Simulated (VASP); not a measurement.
## AlP under changes of volume

One of the cells (20.651 Å³/atom); the others are scaled copies at fixed shape and fractional positions:

```xyz
2
Lattice="0.0000 2.7436 2.7436 2.7436 0.0000 2.7436 2.7436 2.7436 0.0000" Properties=species:S:1:pos:R:3 pbc="T T T"
P     4.1153    4.1153    4.1153
Al    0.0000    0.0000    0.0000
```

```yaml
Program: VASP 6.6.1
Functional: PBEsol
Potentials_or_basis: VASP PAW PBE potentials, release 64 (P, Al)
Cutoff: 520 eV
k_mesh: 8 × 8 × 8
Occupations: fermi-dirac, width 0.05 eV
Spin: no spin polarisation
```

```tsv
volume (Å³/atom)	energy over the lowest point (meV/atom)	pressure (GPa)	gap on the mesh (eV)
19.031	30.93	7.4	1.30
19.436	15.27	5.0	1.34
19.841	5.25	2.9	1.39
20.651	0.00	-0.7	1.47
21.056	?	?	?
21.461	11.43	-3.7	1.54
```

What does the run at 21.056 Å³/atom give?

Energy over the lowest point 3.84 meV/atom; pressure -2.3 GPa; gap on the mesh 1.50 eV.

Worked out: A Birch-Murnaghan fit of order 3 (a polynomial in V^(-2/3)) to the other rows has its minimum at 20.48 Å³/atom with B0 = V·E''(V) = 87 GPa and B' = 4.1. It gives 3.83 meV/atom at 21.056 Å³/atom, against the run's 3.84, and -dE/dV = -2.3 GPa, against -2.3. A straight line through the other rows of the gap, of slope 2.02 eV per unit of ln V, gives 1.51 eV, against the run's 1.50.

Energies are extrapolated to zero smearing.

Caveats: the PAW data sets were made with another functional, which shifts forces and pressure a little.

A mesh can miss the band edges.

Timing: 6 timed runs behind this (PBEsol equation of state; inputs of 2 atoms) needed 5.5 to 7.9 s of wall time each (median 6.5 s), on one MPI rank of Intel Xeon Platinum 8559C (Emerald Rapids). Launch command: `mpirun -np 1 vasp_std > vasp.out`. The hosts were shared, so the times are rough.
